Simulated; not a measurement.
KAuS: what symmetry allows forces and stress to be

```yaml
crystal:
  lattice:
    - [3.12647, -3.81771, 0.00033]
    - [3.09318, 3.79098, 0.00912]
    - [0.00978, 0.00730, 6.40199]
  atoms:
    - { symbol: K, position: [0.63070, 0.34025, 0.23972] }
    - { symbol: K, position: [0.36930, 0.65975, 0.76028] }
    - { symbol: S, position: [0.18676, 0.75876, 0.24240] }
    - { symbol: S, position: [0.81324, 0.24124, 0.75760] }
    - { symbol: Au, position: [0.00000, 0.00000, 0.00000] }
    - { symbol: Au, position: [0.00000, 0.00000, 0.50000] }
```

All numbers below come from DFT PBE, scalar-relativistic, plane waves, PAW.

Cutoff 420 eV; k points 6×6×4 on the computed 6-atom cell (Γ-centred); Gaussian smearing, width 0.02 eV; no spin polarisation.

This distorted cell has space group P-1, with 2 operations.

Problem. Without a calculation: in which directions can each atom feel a force?

Solution. A force must be left unchanged by every operation that keeps its atom in place, so it lies in the space that those operations leave fixed. Atoms that the group maps onto each other feel forces of one size.
```json
{"atom": "K1", "site symmetry": "1", "operations at the site": "1", "equivalent to atom": "1", "allowed force (Cartesian)": "any direction"}
{"atom": "K2", "site symmetry": "1", "operations at the site": "1", "equivalent to atom": "1", "allowed force (Cartesian)": "any direction"}
{"atom": "S3", "site symmetry": "1", "operations at the site": "1", "equivalent to atom": "3", "allowed force (Cartesian)": "any direction"}
{"atom": "S4", "site symmetry": "1", "operations at the site": "1", "equivalent to atom": "3", "allowed force (Cartesian)": "any direction"}
{"atom": "Au5", "site symmetry": "-1", "operations at the site": "2", "equivalent to atom": "5", "allowed force (Cartesian)": "none"}
{"atom": "Au6", "site symmetry": "-1", "operations at the site": "2", "equivalent to atom": "6", "allowed force (Cartesian)": "none"}
```

That leaves 6 independent force components of 18. A relaxation in this cell that keeps the symmetry moves the atoms in these directions alone.

Problem. And the stress tensor?

Solution. It must be invariant under the point group, which leaves 6 independent components.

Problem. Do the computed values obey this?

Solution. Yes. Forces (eV/Å):
```
K1  -0.108  0.468  0.160
K2   0.108 -0.468 -0.160
S3   0.097 -0.760  0.769
S4  -0.097  0.760 -0.769
Au5  0.000  0.000  0.000
Au6  0.000  0.000  0.000
```

Stress (GPa, compression positive, xx yy zz yz xz xy): 2.97 7.04 6.07 -2.18 -0.24 0.18. The program imposes the same operations on density, forces and stress, so this confirms the analysis and is no independent test of the calculation.

Spin–orbit coupling is left out, which can shift energies with elements as heavy as these.

Run time: the PBE single point behind this (6 atoms in its input) took 22 s of wall time on one thread (processor not recorded). The program was a development build.
